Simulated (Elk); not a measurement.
# Si (Fd-3m) in Elk: further runs

Runs on Si. Level: PBEsol. Tasks: equation of state.

Everything below comes from runs of Elk 11.2.3 (patched build). Logs are shortened: lines on timing, memory, paths and dates and some standing lists are left out, and cuts for length are marked.

### 1 The structure

The structure is cubic, space group Fd-3m (No. 227). The conventional cell has a = 5.444 Å, b = 5.444 Å, c = 5.444 Å, α = 90.00°, β = 90.00°, γ = 90.00°. Si (site symmetry -43m) is surrounded by 4 Si at 2.36 Å.

### 2 Equation of state, PBEsol, 18.95 Å³/atom (volume scaled by 0.94)

elk.in

```
tasks
  0

xctype
  22

rgkmax
  10.0

gmaxvr
  20.0

lmaxapw
  10

lmaxo
  8

nrmtscf
  1.5

nxlo
  2

lorbcnd
  .true.

nempty
  8

epspot
  1e-06

epsengy
  1e-05

maxscl
  120

stype
  3

swidth
  0.001837466

tforce
  .true.

sppath
  './'

avec
  0.00000000000 5.03855335673 5.03855335673
  5.03855335673 0.00000000000 5.03855335673
  5.03855335673 5.03855335673 0.00000000000

atoms
  1
  'Si.in'
  2
  0.5000000000 0.5000000000 0.5000000000   0.000 0.000 0.000
  0.7500000000 0.7500000000 0.7500000000   0.000 0.000 0.000

ngridk
  8 8 8
```

Si.in

```
 'Si'                                       : spsymb
 'silicon'                                  : spname
  -14.0000                                  : spzn
   51196.73458                              : spmass
  0.534522E-06    2.0800    46.0261    400    : rminsp, rmt, rmaxsp, nrmt
   7                                        : nstsp
   1   0   1   2.00000  T                   : nsp, lsp, ksp, occsp, spcore
   2   0   1   2.00000  T
   2   1   1   2.00000  T
   2   1   2   4.00000  T
   3   0   1   2.00000  F
   3   1   1   1.00000  F
   3   1   2   1.00000  F
   1                                        : apword
    0.1500   0  F                           : apwe0, apwdm, apwve
   0                                        : nlx
  3    : nlorb
   0   2                                    : lorbl, lorbord
    0.1500   0  F                           : lorbe0, lorbdm, lorbve
    0.1500   1  F
   1   2                                    : lorbl, lorbord
    0.1500   0  F                           : lorbe0, lorbdm, lorbve
    0.1500   1  F
   2   2
    0.3000   0  F
    0.3000   1  F
```

Potentials or basis: APW+lo converged.

Run with:

```sh
$ OMP_NUM_THREADS=2 elk
```

INFO.OUT:

```text
┌─────────────────────────┐
│ Elk code version 11.2.3 │
└─────────────────────────┘

All units are atomic (Hartree, Bohr, etc.)

┌─────────────────────────────────────────────────┐
│ Ground-state run starting from atomic densities │
└─────────────────────────────────────────────────┘

Lattice vectors :
   0.000000000       5.038553357       5.038553357
   5.038553357       0.000000000       5.038553357
   5.038553357       5.038553357       0.000000000

Reciprocal lattice vectors :
 -0.6235108435      0.6235108435      0.6235108435
  0.6235108435     -0.6235108435      0.6235108435
  0.6235108435      0.6235108435     -0.6235108435

Unit cell volume      :    255.8277090
Brillouin zone volume :   0.9695986977

Muffin-tin inner radius fraction :   0.1000000000E-01

Nuclei treated as point charges

Species : 1 (Si)
 parameters loaded from : Si.in
 name : silicon
 nuclear charge    :   -14.00000000
 electronic charge :    14.00000000
 atomic mass :    51196.73458
 muffin-tin radius :    2.080000000
 number of radial points in muffin-tin :    597
 inner part over the whole radius :   0.9785389030E-02
 number on inner part of muffin-tin    :    420
 approximate nuclear radius :   0.5963282101E-04
 number of mesh points to nuclear radius :    197
 atomic positions (lattice), magnetic fields (Cartesian) :
  1 :   0.37500000  0.37500000  0.37500000    0.00000000  0.00000000  0.00000000
  2 :  -0.37500000 -0.37500000 -0.37500000    0.00000000  0.00000000  0.00000000

Total number of atoms per unit cell :    2
Total muffin-tin volume :    75.38910888
 ratio of muffin-tin to unit cell volume :   0.2946870344

Spin treatment :
 spin-unpolarised

Number of Bravais lattice symmetries :   48
Number of crystal symmetries         :   48
Crystal has inversion symmetry
Real symmetric eigensolver will be used

k-point grid :      8     8     8
k-point offset :    0.000000000       0.000000000       0.000000000
k-point set is reduced with full crystal symmetry group
Total number of k-points :       29

Muffin-tin radius times maximum |G+k| :    10.00000000
 using average radius
Maximum |G+k| for APW functions       :    4.807692308
Maximum (1/2)|G+k|²                   :    11.55695266
Maximum |G| for potential and density :    20.00000000
Constant for pseudocharge density :   10
 order of it for each species :   17
 order of it for pair densities of each species (exact exchange by exxq0 0: 19) :   17
Radial integration step length :    1

G-vector grid sizes :     48    48    48
Number of G-vectors :    34621

Maximum angular momentum used for
 APW functions            :   10
 outer part of muffin-tin :    8
 inner part of muffin-tin :    2

Total nuclear charge    :   -28.00000000
Total core charge       :    20.00000000
Total valence charge    :    8.000000000
Total excess charge     :    0.000000000
Total electronic charge :    28.00000000

Effective Wigner radius, rₛ :    1.296881555

Number of empty states         :     16
Total number of valence states :     21
Total number of core states    :     20

Conduction state local-orbitals added automatically
Third-order local-orbitals added for an l without core states : F
Total number of local-orbitals :    212

Exchange-correlation functional :     22     0     0
 PBEsol, Phys. Rev. Lett. 100, 136406 (2008)
 gradient requirement :    1
 generalised gradient approximation (GGA)

Smearing type :    3
[... 16 lines left out ...]

Energies :
 Fermi                       :     0.14761060405048
 sum of occupied eigenvalues :     -317.88394555814
 electron kinetic            :      580.77209356215
 core electron kinetic       :      569.52705644089
 Coulomb                     :     -1119.3507206369
 Coulomb potential           :     -842.94808398682
 nuclear-nuclear             :     -104.77336865361
 electron-nuclear            :     -1188.3530585590
 Madelung                    :     -697.87667864345
 xc potential                :     -55.707955133460
 exchange                    :     -39.481324063129
 correlation                 :     -1.2638196559441
 electron entropic           :    -0.58582406031830E-07
 total energy                :     -579.32377085237

Density of states at Fermi energy :   0.1629739947E-02
 (states/Hartree/unit cell)

Estimated indirect band gap :   0.3453679751E-01
 from k-point 1 to k-point 18
Estimated direct band gap   :   0.1071910881
 at k-point 1

Charges :
 core                        :    20.00000000
 valence                     :    8.000000000
 interstitial                :    3.826104546
 muffin-tins (core leakage)
  species : 1 (Si)
   atom 1                    :    12.08694773     (  0.2588526200E-02)
   atom 2                    :    12.08694773     (  0.2588526200E-02)
 total in muffin-tins        :    24.17389545
 total calculated charge     :    27.99487958
 total charge                :    28.00000000
 error                       :   0.5120422087E-02

┌─────────────────┐
│ Loop number : 2 │
└─────────────────┘

Energies :
 Fermi                       :     0.14836616007511
 sum of occupied eigenvalues :     -317.85879302726
 electron kinetic            :      579.74784326371
 core electron kinetic       :      568.68880297099
 Coulomb                     :     -1119.3449037184
 Coulomb potential           :     -842.94931329539
 nuclear-nuclear             :     -104.77336865361
 electron-nuclear            :     -1188.3398378527
 Madelung                    :     -697.87024707073
 xc potential                :     -54.657322995581
 exchange                    :     -39.480664595349
 correlation                 :     -1.2638447514288
 electron entropic           :    -0.61909250121682E-07
 total energy                :     -580.34156986341

Density of states at Fermi energy :   0.1732146838E-02
 (states/Hartree/unit cell)

Estimated indirect band gap :   0.3431416734E-01
 from k-point 1 to k-point 18
Estimated direct band gap   :   0.1070310891
 at k-point 1

Charges :
 core                        :    20.00000000
 valence                     :    8.000000000
 interstitial                :    3.827382241
 muffin-tins (core leakage)
  species : 1 (Si)
   atom 1                    :    12.08630888     (  0.2588468265E-02)
   atom 2                    :    12.08630888     (  0.2588468265E-02)
 total in muffin-tins        :    24.17261776
 total calculated charge     :    27.99487939
 total charge                :    28.00000000
 error                       :   0.5120613152E-02

RMS change in Kohn-Sham potential (target) :   0.4892371538     (  0.1000000000E-05)
Absolute change in total energy (target)   :    1.017799011     (  0.1000000000E-04)

[... 12 loops left out; their totals and residuals stand in TOTENERGY.OUT and RMSDVS.OUT ...]

┌──────────────────┐
│ Loop number : 15 │
└──────────────────┘

Energies :
 Fermi                       :     0.22830021335160
 sum of occupied eigenvalues :     -315.52351422866
 electron kinetic            :      580.65247478387
 core electron kinetic       :      569.39752410732
 Coulomb                     :     -1118.9712222222
 Coulomb potential           :     -843.07589239913
 nuclear-nuclear             :     -104.77336865361
 electron-nuclear            :     -1187.4220671168
 Madelung                    :     -697.43327602260
 xc potential                :     -53.100096613399
 exchange                    :     -39.434179067391
 correlation                 :     -1.2660665578946
 electron entropic           :    -0.56531819332316E-05
 total energy                :     -579.01899871676

Density of states at Fermi energy :   0.3031033205
 (states/Hartree/unit cell)

Estimated indirect band gap :   0.1539415231E-01
 from k-point 1 to k-point 18
Estimated direct band gap   :   0.9343234857E-01
 at k-point 1

Charges :
 core                        :    20.00000000
 valence                     :    8.000000000
 interstitial                :    3.931875600
 muffin-tins (core leakage)
  species : 1 (Si)
   atom 1                    :    12.03406220     (  0.2542069744E-02)
   atom 2                    :    12.03406220     (  0.2542069744E-02)
 total in muffin-tins        :    24.06812440
 total calculated charge     :    27.99494757
 total charge                :    28.00000000
 error                       :   0.5052433808E-02

RMS change in Kohn-Sham potential (target) :   0.5413601347E-08 (  0.1000000000E-05)
Absolute change in total energy (target)   :   0.5602281476E-05 (  0.1000000000E-04)

Convergence targets achieved

┌──────────────────┐
│ Loop number : 16 │
└──────────────────┘

Energies :
 Fermi                       :     0.22830021918972
 sum of occupied eigenvalues :     -315.52351418935
 electron kinetic            :      580.65247490138
 core electron kinetic       :      569.39752421804
 Coulomb                     :     -1118.9712222764
 Coulomb potential           :     -843.07589245739
 nuclear-nuclear             :     -104.77336865361
 electron-nuclear            :     -1187.4220671642
 Madelung                    :     -697.43327604766
 xc potential                :     -53.100096633348
 exchange                    :     -39.434179069253
 correlation                 :     -1.2660665582182
 electron entropic           :    -0.56531845006646E-05
 total energy                :     -579.01899865562

Density of states at Fermi energy :   0.3031034867
 (states/Hartree/unit cell)

Estimated indirect band gap :   0.1539415025E-01
 from k-point 1 to k-point 18
Estimated direct band gap   :   0.9343234626E-01
 at k-point 1

Charges :
 core                        :    20.00000000
 valence                     :    8.000000000
 interstitial                :    3.931875614
 muffin-tins (core leakage)
  species : 1 (Si)
   atom 1                    :    12.03406219     (  0.2542069718E-02)
   atom 2                    :    12.03406219     (  0.2542069718E-02)
 total in muffin-tins        :    24.06812439
 total calculated charge     :    27.99494757
 total charge                :    28.00000000
 error                       :   0.5052433759E-02

┌──────────────────────────────┐
│ Self-consistent loop stopped │
└──────────────────────────────┘

Warning : core states of species 1 leak from the muffin-tin :   0.2542069718E-02

Wrote STATE.OUT

Warning : forces can be off the total's slope at a low rgkmax or by a GGA

Forces :
 species :    1 (Si)
  atom :    1
   Hellmann-Feynman          :    -0.00000000   -0.00000000   -0.00000000
   IBS                       :     0.00000000    0.00000000    0.00000000
   total force               :     0.00000000   -0.00000000    0.00000000
   total magnitude           :     0.00000000
  atom :    2
   Hellmann-Feynman          :    -0.00000000   -0.00000000   -0.00000000
   IBS                       :     0.00000000    0.00000000    0.00000000
   total force               :    -0.00000000    0.00000000   -0.00000000
   total magnitude           :     0.00000000
```

Run time: 41 s. Hardware: 2 threads of Arm Neoverse V2, shared host; peak memory 0.18 GiB.

Results:

```
Free energy            : -15755.9096 eV
Band gap on the k mesh : 0.42 eV, indirect (least direct gap 2.54 eV)
```

Caveat: some core charge leaks from the spheres.

### 3 Equation of state, PBEsol, 19.36 Å³/atom (volume scaled by 0.96)

elk.in, as its differences from that of step 2:

```diff
@@ -52,5 +52,5 @@
 avec
-  0.00000000000 5.03855335673 5.03855335673
-  5.03855335673 0.00000000000 5.03855335673
-  5.03855335673 5.03855335673 0.00000000000
+  0.00000000000 5.07403729597 5.07403729597
+  5.07403729597 0.00000000000 5.07403729597
+  5.07403729597 5.07403729597 0.00000000000
```

Si.in is that of step 2.

Potentials or basis: APW+lo converged.

Run with:

```sh
$ OMP_NUM_THREADS=2 elk
```

Run time: 38 s. Hardware: 2 threads of Arm Neoverse V2, shared host; peak memory 0.19 GiB.

Results (log left out):

* Free energy: -15755.9334 eV
* Band gap on the k mesh: 0.46 eV, indirect (least direct gap 2.53 eV)

Caveat: some core charge leaks from the spheres.

### 4 Equation of state, PBEsol, 19.76 Å³/atom (volume scaled by 0.98)

elk.in, as its differences from that of step 3:

```diff
@@ -52,5 +52,5 @@
 avec
-  0.00000000000 5.07403729597 5.07403729597
-  5.07403729597 0.00000000000 5.07403729597
-  5.07403729597 5.07403729597 0.00000000000
+  0.00000000000 5.10903176232 5.10903176232
+  5.10903176232 0.00000000000 5.10903176232
+  5.10903176232 5.10903176232 0.00000000000
```

Si.in is that of step 3.

Run with:

```sh
$ OMP_NUM_THREADS=2 elk
```

It took 38 s on 2 threads of Arm Neoverse V2, shared host; peak memory 0.19 GiB.

The run converged. Its results:

```
Free energy            : -15755.9458 eV
Band gap on the k mesh : 0.49 eV, indirect (least direct gap 2.53 eV)
```

Caveat: some core charge leaks from the spheres.

### 5 Equation of state, PBEsol, 20.16 Å³/atom

elk.in, as its differences from that of step 4:

```diff
@@ -52,5 +52,5 @@
 avec
-  0.00000000000 5.10903176232 5.10903176232
-  5.10903176232 0.00000000000 5.10903176232
-  5.10903176232 5.10903176232 0.00000000000
+  0.00000000000 5.14355329447 5.14355329447
+  5.14355329447 0.00000000000 5.14355329447
+  5.14355329447 5.14355329447 0.00000000000
```

Si.in is that of step 4.

Run with:

```sh
$ OMP_NUM_THREADS=2 elk
```

Run time: 39 s. Hardware: 2 threads of Arm Neoverse V2, shared host; peak memory 0.19 GiB.

The run converged. Its results:

```
Free energy            : -15755.9480 eV
Band gap on the k mesh : 0.52 eV, indirect (least direct gap 2.52 eV)
```

Caveat: some core charge leaks from the spheres.

### 6 Equation of state, PBEsol, 20.57 Å³/atom (volume scaled by 1.02)

elk.in, as its differences from that of step 5:

```diff
@@ -52,5 +52,5 @@
 avec
-  0.00000000000 5.14355329447 5.14355329447
-  5.14355329447 0.00000000000 5.14355329447
-  5.14355329447 5.14355329447 0.00000000000
+  0.00000000000 5.17761755410 5.17761755410
+  5.17761755410 0.00000000000 5.17761755410
+  5.17761755410 5.17761755410 0.00000000000
```

Si.in is that of step 5.

Potentials or basis: APW+lo converged.

Run with:

```sh
$ OMP_NUM_THREADS=2 elk
```

It took 41 s on 2 threads of Arm Neoverse V2, shared host; peak memory 0.19 GiB.

The run converged. Its results:

| Quantity | Value |
| --- | --- |
| Free energy | -15755.9410 eV |
| Band gap on the k mesh | 0.55 eV, indirect (least direct gap 2.51 eV) |

Caveat: some core charge leaks from the spheres.

### 7 Equation of state, PBEsol, 20.97 Å³/atom (volume scaled by 1.04)

elk.in, as its differences from that of step 6:

```diff
@@ -52,5 +52,5 @@
 avec
-  0.00000000000 5.17761755410 5.17761755410
-  5.17761755410 0.00000000000 5.17761755410
-  5.17761755410 5.17761755410 0.00000000000
+  0.00000000000 5.21123938934 5.21123938934
+  5.21123938934 0.00000000000 5.21123938934
+  5.21123938934 5.21123938934 0.00000000000
```

Si.in is that of step 6.

Run with:

```sh
$ OMP_NUM_THREADS=2 elk
```

Run time: 45 s. Hardware: 2 threads of Arm Neoverse V2, shared host; peak memory 0.19 GiB.

It converged, with:

- Free energy: -15755.9257 eV
- Band gap on the k mesh: 0.58 eV, indirect (least direct gap 2.46 eV)

Caveat: some core charge leaks from the spheres.

### 8 Equation of state, PBEsol, 21.37 Å³/atom (volume scaled by 1.06)

elk.in, as its differences from that of step 7:

```diff
@@ -52,5 +52,5 @@
 avec
-  0.00000000000 5.21123938934 5.21123938934
-  5.21123938934 0.00000000000 5.21123938934
-  5.21123938934 5.21123938934 0.00000000000
+  0.00000000000 5.24443289189 5.24443289189
+  5.24443289189 0.00000000000 5.24443289189
+  5.24443289189 5.24443289189 0.00000000000
```

Si.in is that of step 7.

Run with:

```sh
$ OMP_NUM_THREADS=2 elk
```

Run time: 44 s. Hardware: 2 threads of Arm Neoverse V2, shared host; peak memory 0.19 GiB.

The run converged. Its results:

| Quantity | Value |
| --- | --- |
| Free energy | -15755.9029 eV |
| Band gap on the k mesh | 0.61 eV, indirect (least direct gap 2.38 eV) |

Caveat: some core charge leaks from the spheres.

### 9 Equation of state, PBEsol

Potentials or basis: APW+lo converged.

No new run: the results of the series are fitted here.

What came out:

| Quantity | Value |
| --- | --- |
| Equilibrium volume | 20.05 Å³/atom |
| Bulk modulus | 94 GPa |
| Pressure derivative of the bulk modulus | 4.3 |

Energy against volume, from the lowest point:
| volume (Å³/atom) | energy (meV/atom) |
| --- | --- |
| 18.955 | 19.20 |
| 19.358 | 7.30 |
| 19.761 | 1.09 |
| 20.165 | 0.00 |
| 20.568 | 3.52 |
| 20.971 | 11.19 |
| 21.375 | 22.58 |
